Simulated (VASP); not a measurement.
GeI2:

```
CELL_PARAMETERS angstrom
4.13000 0.00000 0.00000
-2.06500 3.57668 0.00000
0.00000 0.00000 6.79000
ATOMIC_POSITIONS crystal
Ge 0.00000 0.00000 0.00000
I 0.33333 0.66667 0.25000
I 0.66667 0.33333 0.75000
```

Base run:

| Item | Value |
| --- | --- |
| Program | VASP 6.6.1 |
| Functional | revPBE |
| Potentials or basis | VASP PAW PBE potentials, release 64 (Ge_d, I) |
| Cutoff | 520 eV |
| k mesh | 5 × 5 × 3 |
| Occupations | gaussian, width 0.01 eV |
| Spin | no spin polarisation |

Its results: band gap on the k mesh 2.04 eV, indirect (least direct gap 2.18 eV); pressure 5.2 GPa; largest force 0.509 eV/Å.

Task: The run is repeated on the same cell with these changes: functional from revPBE to PBEsol. What comes out?

Result: Band gap on the k mesh 1.92 eV, indirect (least direct gap 2.07 eV); pressure 1.8 GPa; largest force 0.312 eV/Å.

PBEsol binds more tightly than revPBE, so the same cell stands under less pressure.

Caveats: the PAW data sets were made with another functional, which shifts forces and pressure a little; spin-orbit coupling is left out, which moves the levels of the heavy elements; an odd mesh through Γ misses points on the zone boundary, where band edges often lie; the cell's inner coordinates are idealised or old, which leaves forces on the atoms; this functional lacks dispersion, which binds the layers, so the pressure and a relaxed spacing across them are unreliable.

Wall time of the runs with 3 atoms in the input: PBEsol single point, 21 s; revPBE single point, 24 s. They ran on one MPI rank of AMD EPYC 7R13 (Zen 3). Launch command: `mpirun -np 1 vasp_std > vasp.out`. The times give a sense of scale, and aren't a controlled comparison. The hosts were shared, so the times are rough.
